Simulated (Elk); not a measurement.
**Where the states of Si2Ni lie**

```cif
data_structure
_symmetry_space_group_name_H-M 'Fm-3m'
_symmetry_Int_Tables_number 225
_cell_length_a 5.3950
_cell_length_b 5.3950
_cell_length_c 5.3950
_cell_angle_alpha 90.000
_cell_angle_beta 90.000
_cell_angle_gamma 90.000
_cell_volume 157.03
loop_
_atom_site_label
_atom_site_type_symbol
_atom_site_symmetry_multiplicity
_atom_site_Wyckoff_symbol
_atom_site_fract_x
_atom_site_fract_y
_atom_site_fract_z
_atom_site_occupancy
Si1 Si 8 c 0.25000 0.75000 0.75000 1
Ni1 Ni 4 a 0.00000 0.00000 0.00000 1
```

The runs use the primitive cell with vectors (0.000, 2.697, 2.697), (2.697, 0.000, 2.697), (2.697, 2.697, 0.000) Å, to which the k mesh refers.

The cell comes from COD entry 9009024, which wasn't checked; take it as a given geometry. It is an old determination, and later ones may differ.

All numbers below come from Elk 11.2.3 with local patches, DFT, PBE, all-electron APW+lo, Dirac cores, scalar-relativistic bands.

Sampling and basis: a Γ-centred 11×11×11 k mesh, Fermi–Dirac smearing of 0.0272 eV, R·Kmax = 8 on the mean sphere radius, lmax = 10, spin-polarised from start moments Ni3 up (the moments died away, and the run ended non-magnetic); Elk's stock basis has no local orbital for empty d or f shells, so empty levels can lie too high; no run of a second program bears this one out, and levels, gaps and moments can depend on Elk's basis and start.

States per eV and cell, averaged over 0.6 eV, from -9.6 to 5.9 eV, with energies (bin centres) from the Fermi level; empty bins are left out. The partial columns, the largest 4 alone, are parts inside the muffin-tin spheres by angular momentum, or the part between the spheres (interstitial), summed over atoms of an element.

| E (eV) | total | Ni d | interstitial | Si p | Si s |
| --- | --- | --- | --- | --- | --- |
| -9.4 | 0.71 | 0.03 | 0.37 | 0.04 | 0.22 |
| -8.8 | 0.86 | 0.06 | 0.43 | 0.05 | 0.27 |
| -8.2 | 0.72 | 0.09 | 0.34 | 0.04 | 0.21 |
| -7.6 | 0.76 | 0.12 | 0.35 | 0.07 | 0.17 |
| -7.1 | 0.80 | 0.13 | 0.39 | 0.11 | 0.10 |
| -6.5 | 0.85 | 0.17 | 0.42 | 0.14 | 0.06 |
| -5.9 | 1.18 | 0.30 | 0.56 | 0.20 | 0.04 |
| -5.3 | 2.65 | 1.06 | 1.01 | 0.41 | 0.04 |
| -4.8 | 2.81 | 1.37 | 0.91 | 0.38 | 0.02 |
| -4.2 | 2.51 | 1.53 | 0.63 | 0.22 | 0.02 |
| -3.6 | 4.99 | 3.97 | 0.71 | 0.15 | 0.01 |
| -3.0 | 3.29 | 2.49 | 0.51 | 0.12 | 0.02 |
| -2.4 | 2.22 | 1.29 | 0.55 | 0.20 | 0.02 |
| -1.9 | 1.56 | 0.65 | 0.52 | 0.21 | 0.02 |
| -1.3 | 0.87 | 0.28 | 0.32 | 0.13 | 0.03 |
| -0.7 | 0.50 | 0.15 | 0.19 | 0.07 | 0.03 |
| -0.1 | 0.72 | 0.30 | 0.20 | 0.07 | 0.10 |
| 0.5 | 1.09 | 0.40 | 0.35 | 0.11 | 0.17 |
| 1.0 | 1.68 | 0.46 | 0.65 | 0.22 | 0.26 |
| 1.6 | 0.57 | 0.13 | 0.25 | 0.07 | 0.07 |
| 2.2 | 1.40 | 0.32 | 0.65 | 0.25 | 0.06 |
| 2.8 | 1.97 | 0.35 | 0.95 | 0.35 | 0.12 |
| 3.3 | 1.05 | 0.15 | 0.49 | 0.22 | 0.10 |
| 3.9 | 1.23 | 0.14 | 0.59 | 0.26 | 0.10 |
| 4.5 | 1.71 | 0.17 | 0.88 | 0.35 | 0.09 |
| 5.1 | 1.48 | 0.12 | 0.75 | 0.35 | 0.07 |
| 5.7 | 1.34 | 0.10 | 0.69 | 0.32 | 0.05 |

**Question.** Which of the resolved shells contributes most within 0.3 eV of the Fermi level?

**Answer.** Ni d, with 41 % of all states there; Si s follows with 15 %.

**Question.** Where is the centre of the filled Ni d states between -15 eV and the top of the filled states?

**Answer.** -3.73 eV from the Fermi level.

Timing: the Elk run behind this (3 atoms in its input) needed 6.5 min of wall time on one thread of Arm Neoverse V1. The command was `OMP_NUM_THREADS=1 elk`. The host was shared with other jobs.
